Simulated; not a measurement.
Runs of the program on MnPt3. The structure is cubic, space group Pm-3m (No. 221). The conventional cell has a = 3.900 Å, b = 3.900 Å, c = 3.900 Å, α = 90.00°, β = 90.00°, γ = 90.00°. Pt (site symmetry 4/mmm) is surrounded by 8 Pt at 2.76 Å and 4 Mn at 2.76 Å. Mn (site symmetry m-3m) is surrounded by 12 Pt at 2.76 Å.

| cell | pressure (GPa) | moment (μB) |
| --- | --- | --- |
| relaxed to 30 GPa | 30.0 | (a) |
| relaxed | 0.0 | 4.20 |
| relaxed to 20 GPa | 20.0 | (b) |
| relaxed to 10 GPa | 10.0 | 4.18 |
| relaxed to 5 GPa | 5.0 | 4.19 |

Alike in all rows: task relaxation of cell and atoms; level PBEsol; potentials or basis all-electron LAPW, scalar-relativistic; spin collinear, ferromagnetic start; k mesh 7 × 7 × 7; smearing fermi-dirac 0.05 eV; basis error allowed 0.002 eV/atom.

Question: Fill in the values left out.

Answer: (a) 4.09; (b) 4.14.

Cost: 5 timed runs behind this (PBEsol cell relaxation; inputs of 4 atoms) took 67 to 84 s of wall time each (median 81 s), on 4 threads of Arm Neoverse V2. The hosts were shared, so the times are rough. The program was a development build.
